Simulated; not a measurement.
Fe: a scan of SCF settings

The cell (1 atom) is Fe as a measured crystal structure (space group Fm-3m). Source: COD entry 9016025; the sample's temperature and pressure aren't taken into account, and it need not be the stable phase.

```
CELL_PARAMETERS angstrom
0.00000 1.73750 1.73750
1.73750 0.00000 1.73750
1.73750 1.73750 0.00000
ATOMIC_POSITIONS crystal
Fe 0.00000 0.00000 0.00000
```

Atoms are numbered from 1 in the order listed.

Level of theory: DFT, PBE, PAW, plane waves, scalar-relativistic.

```json
{
 "Plane-wave cutoff": "420 eV",
 "k-point mesh": "14×14×14 (Γ-centred)",
 "Occupations": "Fermi–Dirac smearing, 0.1 eV",
 "Spin": "collinear, starting moments Fe1 4.00 μB"
}
```

Moments by site are taken inside atomic spheres; the rest lies between them.

The starting density is a sum of atomic densities. β is the mixing step of the charge; the magnetisation has a step of its own, which the program sets unless it is named.

With one magnetic atom in the cell its copies can only be parallel; orders in a larger cell may lie lower. Only one magnetic start was run, with no search, so the state need not be the lowest.

The run was started with:
```sh
dft run input.yaml --threads 2 --pin off --max-ram 5120MiB --backend cpu --events-out ev --progress --plain --runs-dir out
```

Machine: 2 threads of Arm Neoverse N1 (shared host).

Each row changes the named settings. The search for lower states is off throughout, and rows that name a mixer don't switch to direct minimisation unless they say so. “A, then B” is a new run with the settings A changed by B. Counts include iterations that the program adds to test a close or to solve more bands, and some failed runs stop two short of their limit.

| settings | iteration limit | outcome | wall time (s) | result against the default run |
| --- | --- | --- | --- | --- |
| default SCF settings | default | converged in 12 iterations | 3.2 | reference |
| linear mixing, β 0.7, no preconditioner | 40 | not converged after 40 iterations | 14 | cycles |
| linear mixing, β 0.7, no preconditioner, then a switch to direct minimisation allowed after 20 iterations, with a limit of 100 | 100 | converged in 28 iterations | 22 | the same free energy |
| linear mixing, β 0.7, no preconditioner, then mixing history raised to 8 | 40 | converged in 20 iterations | 4.4 | the same free energy |
| linear mixing, β 0.7, no preconditioner, then β lowered to 0.175 | 40 | not converged after 40 iterations | 5.8 | slow |
| linear mixing, β 0.7, no preconditioner, then Kerker preconditioner added | 40 | not converged after 40 iterations | 10 | oscillates |
| Broyden, β 0.5, history 2, no preconditioner | 40 | converged in 30 iterations | 6.1 | the same free energy |
| MSR1 mixing, preconditioner none | 40 | converged in 12 iterations | 3.2 | the same free energy |
| density-residual threshold 1e-11 eV | default | converged in 14 iterations | 3.4 | the same free energy |
| direct minimisation | 150 | converged in 13 iterations | 8.8 | the same free energy |
| Broyden, β 0.1, history 4, no preconditioner | 40 | not converged after 40 iterations | 7.1 | slow |
| Broyden, β 0.1, history 4, no preconditioner, then β raised to 0.5 | 40 | converged in 20 iterations | 4.4 | the same free energy |
| Broyden, β 0.1, history 4, no preconditioner, then Kerker preconditioner added | 40 | not converged after 40 iterations | 6.8 | slow |
| Broyden, β 0.1, history 4, no preconditioner, then iteration limit raised to 200 | 200 | converged in 59 iterations | 11 | the same free energy |
| Broyden, β 0.1, history 4, no preconditioner, then mixing history raised to 8 | 40 | not converged after 40 iterations | 7.1 | stalls |
| 0 bands beyond the filled ones | 40 | input refused | 0.07 | inconsistent input (scf.n_extra_bands): n_bands = 8 cannot host the net starting moment ∣Σ_I m_I∣ = 4.0000 μB: [...] |
| 0 bands beyond the filled ones, then 12 bands beyond the filled ones | 40 | converged in 12 iterations | 3.7 | the same free energy |
| fixed occupations | 40 | input refused | 0.06 | inconsistent input (scf.occupations.method, magnetization): a σ = 0 step fill (method: fixed, or a smearing width below the step floor) with no hard lock on the total moment puts the same N_el/2 bands in each spin channel, [...] |
| Anderson, β 0.02, history 4, no preconditioner | 40 | not converged after 40 iterations | 6.1 | stalls |

With the default settings (MSR1 mixing, preconditioner none) the run converges, spin-polarised, site moments Fe1 0.95 μB, total 0.94 μB per cell, no gap on the k-mesh. At the default threshold and band count the same state takes 12 iterations at best (“default SCF settings”) and 59 at worst (“Broyden, β 0.1, history 4, no preconditioner, then iteration limit raised to 200”). 9 of 19 runs gave no result.
